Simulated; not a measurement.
**Relaxing KMnF3**

**What was measured.** A measured cell of cubic KMnF3 (space group Pm-3m) at 298 K, from the Crystallography Open Database (2004, doi:10.1107/S0108768104009437), has a = 4.189 Å and 14.71 Å³/atom.

Computed with an electronic-structure code (plane waves, PAW, 500 eV cutoff): r²SCAN, scalar-relativistic, collinear spin, 6×6×6 k-mesh, Gaussian smearing of 0.05 eV; PAW files: the program's generated set soft_2.

The chain of runs began from a measured cell (COD), expanded in volume.

The start, 1 % over the database's volume:

```yaml
crystal:
  lattice:
    - [4.20081, 0.00000, 0.00000]
    - [0.00000, 4.20081, 0.00000]
    - [0.00000, 0.00000, 4.20081]
  atoms:
    - { symbol: K, position: [0.50000, 0.50000, 0.50000] }
    - { symbol: Mn, position: [0.00000, 0.00000, 0.00000] }
    - { symbol: F, position: [0.50000, 0.00000, 0.00000] }
    - { symbol: F, position: [0.00000, 0.50000, 0.00000] }
    - { symbol: F, position: [0.00000, 0.00000, 0.50000] }
```

Starting moments (μB, in the order of the atoms): 0.0, 5.0, 0.0, 0.0, 0.0.

The first steps of the search for zero pressure:

| run | level | k-mesh | kind | V (Å³/atom) | P (GPa) | gap on the mesh (eV) | largest moment (μB) |
| --- | --- | --- | --- | --- | --- | --- | --- |
| 1 | PBE, 420 eV | 6×6×6 | fixed cell | 14.83 | 2.5 | 1.26 | 4.17 |
| 2 | PBE, 420 eV | 6×6×6 | fixed cell | 15.07 | 1.3 | 1.29 | 4.18 |

At which volume does r²SCAN reach zero pressure?

14.67 Å³/atom, about 1.0 % under the start.

The steps that followed:

| run | level | k-mesh | kind | V (Å³/atom) | P (GPa) | E − E(final) (meV/atom) | gap on the mesh (eV) | largest moment (μB) |
| --- | --- | --- | --- | --- | --- | --- | --- | --- |
| 3 | PBE, 420 eV | 6×6×6 | fixed cell | 15.38 | 0.0 | – | 1.33 | 4.20 |
| 4 | r²SCAN | 6×6×6 | fixed cell | 15.38 | -3.0 | 6.9 | 2.11 | 4.26 |
| 5 | r²SCAN | 6×6×6 | fixed cell | 15.07 | -1.8 | 2.2 | 2.07 | 4.25 |
| 6 | r²SCAN | 6×6×6 | fixed cell | 14.67 | 0.0 | 0.0 | 2.02 | 4.23 |

Cell and atoms are those of this level's equilibrium.

The final structure (symmetry read at 0.01 Å). The structure is cubic, space group Pm-3m (No. 221). Conventional cell: a = 4.186 Å, b = 4.186 Å, c = 4.186 Å, α = 90.00°, β = 90.00°, γ = 90.00°. K (site symmetry m-3m) is surrounded by 12 F at 2.96 Å. Mn (site symmetry m-3m) is surrounded by 6 F at 2.09 Å. F (site symmetry 4/mmm) is surrounded by 2 Mn at 2.09 Å. (Neighbours are counted to 15 % beyond the shortest distance.)

- Among 3 magnetic starts the lowest energy, to 0.5 meV/atom, came from: ferromagnetic; small parallel starting moments. The next state (no spin polarisation) lies 750.1 meV/atom higher.
- At the final geometry the gap, band path included, is 2.02 eV and the site spin moments are Mn 4.23; F 0.07 μB.
- The equation of state gives B0 = 72 GPa and B0′ = 4.8.
- The elastic tensor is positive definite (smallest eigenvalue 25 GPa).
- Against the elements' standard states, run alike and uncorrected, the formation energy is -3.01 eV/atom.
- The runs in the table took roughly 1.5 core-minutes.

**Reading the result.**

Within 0.6 eV of the edges the projected states are 70 % Mn 3d at the top of the valence band and 52 % K 4s at the bottom of the conduction band. 

**Against experiment.** r²SCAN gives 4.186 Å and 14.67 Å³/atom, −0.2 % in volume (−0.1 % in length) from the database's cell. Agreement this close is partly luck: the calculation is for a static lattice, the crystal has zero-point motion and thermal expansion, roughly 1.2 to 2.9 % in volume at 298 K by Grüneisen's rule, γ·3k_BT/(B0·V0) with γ of 1 to 2.5.

Kohn–Sham gaps of semilocal functionals lie under measured ones, often by a third or more. The run wasn't fully tested for a lower electronic state. Site moments are of spin, integrated over atomic spheres. No antiparallel order was tried.
